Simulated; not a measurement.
# LDA, PBE, PBEsol and r²SCAN on LaSe

```
La Se
1.0
     0.00000    3.05145    3.05145
     3.05145    0.00000    3.05145
     3.05145    3.05145    0.00000
La Se
1 1
Direct
  0.00000 0.00000 0.00000
  0.50000 0.50000 0.50000
```

Atoms are numbered in the order listed.

The cell is the one relaxed in the Materials Project (mp-1161), not relaxed further here; entries there can be hypothetical.

No spin–orbit coupling, which matters for the heavy atoms here.

One fixed cell is solved with several functionals by PAW (frozen-core files), scalar-relativistically. A positive pressure means that the functional wants a larger cell.

The PAW files were made with PBE; their cores are remade for each functional.

Numerical set-up: a Γ-centred 12×12×12 k mesh, Fermi–Dirac smearing of 0.08 eV, cutoff 500 eV, no spin polarisation; the PAW files were made with PBE, and the program remakes their frozen cores for this functional.

Cutoffs: r²SCAN 500 eV, LDA 420 eV, PBEsol 420 eV, PBE 420 eV.

```json
{"setting": "r²SCAN", "P (GPa)": "0.17", "lowest level at Γ above −25 eV, from the valence-band top or, without a gap, the Fermi level (eV)": "-17.83"}
{"setting": "LDA", "P (GPa)": "-4.45", "lowest level at Γ above −25 eV, from the valence-band top or, without a gap, the Fermi level (eV)": "-16.81"}
{"setting": "PBEsol", "P (GPa)": "-2.87", "lowest level at Γ above −25 eV, from the valence-band top or, without a gap, the Fermi level (eV)": "-16.82"}
{"setting": "PBE", "P (GPa)": "0.15", "lowest level at Γ above −25 eV, from the valence-band top or, without a gap, the Fermi level (eV)": "-16.90"}
```

Time and hardware: 4 timed runs behind this (inputs of 2 atoms) took 7 to 30 s of wall time each, on one thread (processor not recorded). The program was a development build.
